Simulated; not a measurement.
## CaMg: what symmetry allows forces and stress to be

```
CELL_PARAMETERS angstrom
6.01900 -1.79055 -0.01881
6.01900 1.79055 -0.01881
-2.04608 0.00000 5.25428
ATOMIC_POSITIONS crystal
Ca 0.09251 0.09251 0.80129
Ca 0.90749 0.90749 0.19871
Mg 0.34583 0.34583 0.61904
Mg 0.65417 0.65417 0.38096
```

All numbers below come from DFT PBE, scalar-relativistic, plane waves, PAW.

Plane waves to 420 eV, a k mesh through Γ of 12×12×8 on the computed 4-atom cell and Gaussian smearing (0.10 eV); no spin polarisation.

This distorted cell has space group C2/m, with 4 operations.

**Question.** Without a calculation: in which directions can each atom feel a force?

**Answer.** A force must be left unchanged by every operation that keeps its atom in place, so it lies in the space that those operations leave fixed. Atoms that the group maps onto each other feel forces of one size.
```csv
atom,site symmetry,operations at the site,equivalent to atom,allowed force (Cartesian)
Ca1,m,2,1,"in the plane normal to (0.00, 1.00, 0.00)"
Ca2,m,2,1,"in the plane normal to (0.00, 1.00, 0.00)"
Mg3,m,2,3,"in the plane normal to (0.00, 1.00, 0.00)"
Mg4,m,2,3,"in the plane normal to (0.00, 1.00, 0.00)"
```

That leaves 4 independent force components of 12. A relaxation in this cell that keeps the symmetry moves the atoms in these directions alone.

**Question.** And the stress tensor?

**Answer.** It must be invariant under the point group, which leaves 4 independent components: yz, xy vanish.

**Question.** Do the computed values obey this?

**Answer.** Yes. Forces (eV/Å):
```
Ca1  0.236  0.000  0.860
Ca2 -0.236  0.000 -0.860
Mg3  0.102  0.000  0.577
Mg4 -0.102  0.000 -0.577
```

Stress (GPa, compression positive, xx yy zz yz xz xy): 4.16 3.86 3.75 0.00 0.32 0.00. The program imposes the same operations on density, forces and stress, so this confirms the analysis and is no independent test of the calculation.

Run time: the PBE single point behind this (4 atoms in its input) took 39 s (wall time) on one thread (processor not recorded). Command: `dft run input.yaml --threads 1 --pin off --max-ram 1331MiB --backend cpu --events-out ev --progress --plain --runs-dir out`. The program was a development build.
